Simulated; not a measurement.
**NbInS2: do energies and stresses tell the same story?**

Computed with DFT r2SCAN, scalar-relativistic, plane waves, PAW.

Settings: cutoff 500 eV, Γ-centred mesh 15×15×6 on the computed 4-atom cell, Gaussian smearing of 0.10 eV; no spin polarisation.

Relaxed cell: P-6m2, a = 3.323 Å, b = 3.323 Å, c = 8.712 Å, α = 90.00°, β = 90.00°, γ = 120.00°, 4 atoms in the primitive cell. Whether it is the stable form of this composition wasn't checked.

Energies at zero smearing and pressures from the stress tensor, at volumes with shape and atoms relaxed:
```json
{"V (Å³/atom)": "19.579", "E − E(first) (meV/atom)": "0.00", "P (GPa)": "4.16"}
{"V (Å³/atom)": "20.204", "E − E(first) (meV/atom)": "-11.34", "P (GPa)": "1.81"}
{"V (Å³/atom)": "20.829", "E − E(first) (meV/atom)": "-14.53", "P (GPa)": "-0.02"}
{"V (Å³/atom)": "21.454", "E − E(first) (meV/atom)": "-11.38", "P (GPa)": "-1.52"}
{"V (Å³/atom)": "22.079", "E − E(first) (meV/atom)": "-2.85", "P (GPa)": "-2.74"}
```

**Question.** Check P = −dE/dV between neighbouring volumes, and get the bulk modulus from the pressures alone.

**Answer.** With 1 eV/Å³ = 160.2 GPa:
```csv
middle V (Å³/atom),−ΔE/ΔV (GPa),mean P (GPa)
19.892,2.907,2.984
20.517,0.818,0.897
21.141,-0.808,-0.769
21.766,-2.186,-2.133
```

The two differ by 0.08 GPa at most. The mean of two end pressures misses the average over a step by about ΔV² P″/12, up to 0.06 GPa here; with that taken off 0.05 GPa remains. The stress is the derivative of the free energy, not of the energy at zero smearing, and with free energies 0.01 GPa remains. Around V = 20.829 Å³/atom, the two neighbours give B = −V ΔP/ΔV = 20.829 × 3.33 / 1.250 = 55.5 GPa, against B0 = 55.7 GPa from the Birch–Murnaghan fit of the energies.

Cost: 6 runs of about 23 core-minutes in all, on Arm Neoverse V1 (shared hosts).